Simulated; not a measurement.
The system is GdAg.

```
CELL_PARAMETERS angstrom
3.65300 0.00000 0.00000
0.00000 3.65300 0.00000
0.00000 0.00000 3.65300
ATOMIC_POSITIONS crystal
Gd 0.50000 0.50000 0.50000
Ag 0.00000 0.00000 0.00000
```

Base run:

| Property | Result |
| --- | --- |
| Program | unnamed code |
| Functional | PBEsol |
| Potentials or basis | built-in PAW |
| Cutoff | 420 eV (not typed: the program's choice for these potentials) |
| k mesh | 7 × 7 × 7 |
| Occupations | fermi-dirac, width 0.05 eV |
| Spin | no spin polarisation |

Its results: band gap on the k mesh none (metal or under the smearing width); pressure -2.5 GPa.

**Question.** The run is repeated on the same cell with these changes: spin from no spin polarisation to collinear spin, ferromagnetic start. What comes out?

**Answer.** Band gap on the k mesh none (metal or under the smearing width); pressure -2.1 GPa; net moment 7.29 μB per cell; site moments Gd +7.03; Ag +0.04 μB.

Caveats: without U or exact exchange the f levels are misplaced, which can shift volumes; the PAW data sets come from PBE, with cores solved anew for the run's functional, which leaves a small shift of forces and pressure; spin-orbit coupling is left out, which moves the levels of the heavy elements (some runs).

Time and hardware: of two timed runs behind this (PBEsol single point; inputs of 2 atoms), the shorter took 1 s of wall time and the longer 2.7 s, on 2 threads of Arm Neoverse V2. Launch command: `dft run input.yaml --threads 2 --pin off --max-ram 5632MiB --backend cpu --events-out ev --progress --plain --runs-dir out`. The hosts were shared, so the times are rough. The program was a development build.
